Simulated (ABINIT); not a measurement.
The system is SrHfO3.

```
CELL_PARAMETERS angstrom
4.11380 0.00000 0.00000
0.00000 4.11380 0.00000
0.00000 0.00000 4.11380
ATOMIC_POSITIONS crystal
Hf 0.00000 0.00000 0.00000
Sr 0.50000 0.50000 0.50000
O 0.00000 0.00000 0.50000
O 0.00000 0.50000 0.00000
O 0.50000 0.00000 0.00000
```

- Program: ABINIT 10.8.3 (patched build)
- Task: relaxation of cell and atoms
- Functional: LDA
- Potentials or basis: JTH PAW LDA v2.0
- Cutoff: 626 eV
- k mesh: 5 × 5 × 5
- Occupations: fermi-dirac, width 0.05 eV
- Spin: no spin polarisation

At the start: pressure -7.1 GPa; volume 13.92 Å³/atom.

Where does the relaxation end?

Over 4 steps the energy falls by 13.0 meV/atom and the volume is 13.36 Å³/atom (-4.1 %); space group Pm-3m (No. 221, to 0.05 Å).

Step by step:
```csv
step,energy change (eV),largest force (eV/Å),pressure (GPa),volume (Å³)
1,0.0000,0.0000,-7.10,69.62
2,-0.0503,0.0000,-3.55,68.12
3,-0.0651,0.0000,0.27,66.70
4,-0.0652,0.0000,-0.01,66.79
```

Final structure:
```
Hf Sr O
1.0
     4.05740    0.00000    0.00000
     0.00000    4.05740    0.00000
     0.00000    0.00000    4.05740
Hf Sr O
1 1 3
Cartesian
  0.0000 0.0000 0.0000
  2.0287 2.0287 2.0287
  0.0000 0.0000 2.0287
  0.0000 2.0287 0.0000
  2.0287 0.0000 0.0000
```

Time and hardware: the LDA cell relaxation behind this (5 atoms in its input) took 1.9 min of wall time on one thread of Arm Neoverse V1. Command: `abinit run.abi > log 2>&1`. The host was shared with other jobs, which can slow a run.
